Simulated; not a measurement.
Input and steps of a relaxation of cell and atoms on ZnGeO₃ (R-3) from a database of computed structures (r2SCAN+rVV10). The starting cell comes from a relaxation with PBE-D3(BJ).

```yaml
crystal:
  lattice:
    - [2.5066749015, 1.4472294291, 4.641036088]
    - [-2.5066749015, 1.4472294291, 4.641036088]
    - [0.0, -2.8944588582, 4.641036088]
  atoms:
    - { symbol: Zn, position: [0.6315511539, 0.6315511539, 0.6315511539] }
    - { symbol: Zn, position: [0.3684488461, 0.3684488461, 0.3684488461] }
    - { symbol: Ge, position: [0.8439053365, 0.8439053365, 0.8439053365] }
    - { symbol: Ge, position: [0.1560946635, 0.1560946635, 0.1560946635] }
    - { symbol: O, position: [0.5613913267, 0.9537235237, 0.2152958746] }
    - { symbol: O, position: [0.9537235237, 0.2152958746, 0.5613913267] }
    - { symbol: O, position: [0.2152958746, 0.5613913267, 0.9537235237] }
    - { symbol: O, position: [0.4386086733, 0.0462764763, 0.7847041254] }
    - { symbol: O, position: [0.7847041254, 0.4386086733, 0.0462764763] }
    - { symbol: O, position: [0.0462764763, 0.7847041254, 0.4386086733] }
kpoints:
  mp_grid: { grid: [6, 6, 6] }
hamiltonian:
  xc: r2scan
  dispersion: rvv10
scf:
  occupations: { method: fermi_dirac, width: 0.02 }
relax:
  f_tol: 0.005
  cell: {}
```

The trajectory has 7 recorded frames, each with positions in Å and forces in eV/Å. Some frames, the last among them, repeat a geometry solved again on a basis re-selected at its cell; pressure is positive in compression.

Step 1: energy 0.0 meV/atom from step 1, largest force component 0.263 eV/Å, pressure -6.98 GPa
```xyz
10
Lattice="2.5067 1.4472 4.6410 -2.5067 1.4472 4.6410 0.0000 -2.8945 4.6410" Properties=species:S:1:pos:R:3:forces:R:3 pbc="T T T"
Zn    0.0000    0.0000    8.7932    0.0000    0.0000    0.0222
Zn    0.0000    0.0000    5.1300    0.0000    0.0000   -0.0222
Ge    0.0000    0.0000   11.7498    0.0000    0.0000   -0.0330
Ge    0.0000    0.0000    2.1733    0.0000    0.0000    0.0330
O    -0.9834    1.5696    8.0309   -0.0118    0.1018   -0.2633
O     1.8510    0.0669    8.0309    0.0941   -0.0407   -0.2633
O    -0.8675   -1.6365    8.0309   -0.0823   -0.0611   -0.2633
O     0.9834   -1.5696    5.8922    0.0118   -0.1018    0.2633
O     0.8675    1.6365    5.8922    0.0823    0.0611    0.2633
O    -1.8510   -0.0669    5.8922   -0.0941    0.0407    0.2633
```

Step 2: energy -6.4 meV/atom from step 1, largest force component 0.132 eV/Å, pressure -2.94 GPa
```xyz
10
Lattice="2.4908 1.4381 4.6082 -2.4908 1.4381 4.6082 0.0000 -2.8761 4.6082" Properties=species:S:1:pos:R:3:forces:R:3 pbc="T T T"
Zn    0.0000    0.0000    8.7355    0.0000    0.0000    0.0333
Zn    0.0000    0.0000    5.0893    0.0000    0.0000   -0.0333
Ge    0.0000    0.0000   11.6666    0.0000    0.0000   -0.0081
Ge    0.0000    0.0000    2.1581    0.0000    0.0000    0.0081
O    -0.9773    1.5605    7.9741    0.0041    0.0427   -0.1321
O     1.8401    0.0661    7.9741    0.0349   -0.0249   -0.1321
O    -0.8628   -1.6266    7.9741   -0.0390   -0.0178   -0.1321
O     0.9773   -1.5605    5.8507   -0.0041   -0.0427    0.1321
O     0.8628    1.6266    5.8507    0.0390    0.0178    0.1321
O    -1.8401   -0.0661    5.8507   -0.0349    0.0249    0.1321
```

Question: Estimate where the relaxation ends.

Answer:
Step 3: energy -7.8 meV/atom from step 1, largest force component 0.026 eV/Å, pressure +0.21 GPa
```xyz
10
Lattice="2.4781 1.4307 4.5934 -2.4781 1.4307 4.5934 0.0000 -2.8614 4.5934" Properties=species:S:1:pos:R:3:forces:R:3 pbc="T T T"
Zn    0.0000    0.0000    8.7148    0.0000    0.0000    0.0256
Zn    0.0000    0.0000    5.0654    0.0000    0.0000   -0.0256
Ge    0.0000    0.0000   11.6286    0.0000    0.0000    0.0041
Ge    0.0000    0.0000    2.1515    0.0000    0.0000   -0.0041
O    -0.9712    1.5517    7.9453    0.0051   -0.0008    0.0044
O     1.8294    0.0652    7.9453   -0.0033   -0.0040    0.0044
O    -0.8583   -1.6169    7.9453   -0.0018    0.0049    0.0044
O     0.9712   -1.5517    5.8349   -0.0051    0.0008   -0.0044
O     0.8583    1.6169    5.8349    0.0018   -0.0049   -0.0044
O    -1.8294   -0.0652    5.8349    0.0033    0.0040   -0.0044
```

Step 4: energy -7.8 meV/atom from step 1, largest force component 0.018 eV/Å, pressure +0.02 GPa
```xyz
10
Lattice="2.4787 1.4311 4.5946 -2.4787 1.4311 4.5946 0.0000 -2.8622 4.5946" Properties=species:S:1:pos:R:3:forces:R:3 pbc="T T T"
Zn    0.0000    0.0000    8.7187    0.0000    0.0000    0.0176
Zn    0.0000    0.0000    5.0652    0.0000    0.0000   -0.0176
Ge    0.0000    0.0000   11.6317    0.0000    0.0000    0.0048
Ge    0.0000    0.0000    2.1522    0.0000    0.0000   -0.0048
O    -0.9709    1.5519    7.9473   -0.0027    0.0011    0.0003
O     1.8295    0.0649    7.9473    0.0023    0.0018    0.0003
O    -0.8585   -1.6168    7.9473    0.0004   -0.0029    0.0003
O     0.9709   -1.5519    5.8366    0.0027   -0.0011   -0.0003
O     0.8585    1.6168    5.8366   -0.0004    0.0029   -0.0003
O    -1.8295   -0.0649    5.8366   -0.0023   -0.0018   -0.0003
```

Step 5: energy -7.8 meV/atom from step 1, largest force component 0.009 eV/Å, pressure 0.00 GPa
```xyz
10
Lattice="2.4785 1.4310 4.5947 -2.4785 1.4310 4.5947 0.0000 -2.8620 4.5947" Properties=species:S:1:pos:R:3:forces:R:3 pbc="T T T"
Zn    0.0000    0.0000    8.7232    0.0000    0.0000    0.0003
Zn    0.0000    0.0000    5.0609    0.0000    0.0000   -0.0003
Ge    0.0000    0.0000   11.6341    0.0000    0.0000   -0.0071
Ge    0.0000    0.0000    2.1500    0.0000    0.0000    0.0071
O    -0.9716    1.5512    7.9476    0.0077    0.0048   -0.0018
O     1.8292    0.0659    7.9476    0.0003   -0.0091   -0.0018
O    -0.8575   -1.6170    7.9476   -0.0080    0.0043   -0.0018
O     0.9716   -1.5512    5.8365   -0.0077   -0.0048    0.0018
O     0.8575    1.6170    5.8365    0.0080   -0.0043    0.0018
O    -1.8292   -0.0659    5.8365   -0.0003    0.0091    0.0018
```

Step 6: energy -7.8 meV/atom from step 1, largest force component 0.002 eV/Å, pressure 0.00 GPa
```xyz
10
Lattice="2.4785 1.4310 4.5950 -2.4785 1.4310 4.5950 0.0000 -2.8620 4.5950" Properties=species:S:1:pos:R:3:forces:R:3 pbc="T T T"
Zn    0.0000    0.0000    8.7234    0.0000    0.0000   -0.0002
Zn    0.0000    0.0000    5.0616    0.0000    0.0000    0.0002
Ge    0.0000    0.0000   11.6339    0.0000    0.0000   -0.0018
Ge    0.0000    0.0000    2.1512    0.0000    0.0000    0.0018
O    -0.9710    1.5516    7.9480   -0.0014   -0.0011    0.0002
O     1.8292    0.0652    7.9480   -0.0002    0.0018    0.0002
O    -0.8582   -1.6167    7.9480    0.0016   -0.0007    0.0002
O     0.9710   -1.5516    5.8370    0.0014    0.0011   -0.0002
O     0.8582    1.6167    5.8370   -0.0016    0.0007   -0.0002
O    -1.8292   -0.0652    5.8370    0.0002   -0.0018   -0.0002
```

Step 7: energy -7.6 meV/atom from step 1, largest force component 0.002 eV/Å, pressure +0.01 GPa
```xyz
10
Lattice="2.4785 1.4310 4.5950 -2.4785 1.4310 4.5950 0.0000 -2.8620 4.5950" Properties=species:S:1:pos:R:3:forces:R:3 pbc="T T T"
Zn    0.0000    0.0000    8.7234    0.0000    0.0000   -0.0003
Zn    0.0000    0.0000    5.0616    0.0000    0.0000    0.0003
Ge    0.0000    0.0000   11.6339    0.0000    0.0000   -0.0019
Ge    0.0000    0.0000    2.1512    0.0000    0.0000    0.0019
O    -0.9710    1.5516    7.9480   -0.0014   -0.0013    0.0004
O     1.8292    0.0652    7.9480   -0.0004    0.0019    0.0004
O    -0.8582   -1.6167    7.9480    0.0018   -0.0006    0.0004
O     0.9710   -1.5516    5.8370    0.0014    0.0013   -0.0004
O     0.8582    1.6167    5.8370   -0.0018    0.0006   -0.0004
O    -1.8292   -0.0652    5.8370    0.0004   -0.0019   -0.0004
```

In 6 steps the volume changed by -3.2 %; between the first SCF and the last, each on a basis chosen for its cell, the energy fell by 7.6 meV an atom. At the end: the symmetry is R-3 (No. 148, trigonal); a = 4.957 Å, c = 13.785 Å in the conventional setting, 9.78 Å³ an atom. Around Zn lie 6 O at 1.99–2.28 Å; around Ge lie 6 O at 1.87–1.93 Å; around O lie 2 Ge at 1.87–1.93 Å and 2 Zn at 1.99–2.28 Å.

Run as `dft run input.yaml --threads 4 --pin off --max-ram 6451MiB --backend cpu --events-out ev --progress --plain --runs-dir out`.

Question: It ran on 4 threads of Intel(R) Xeon(R) Processor @ 2.50GHz (Skylake/Cascade Lake), on a shared host. About how long did it take, and what peak of host memory did it reach?

Answer: About 120 s, with a peak of 1 GiB.

Spin-unpolarised throughout; all numbers are computed.
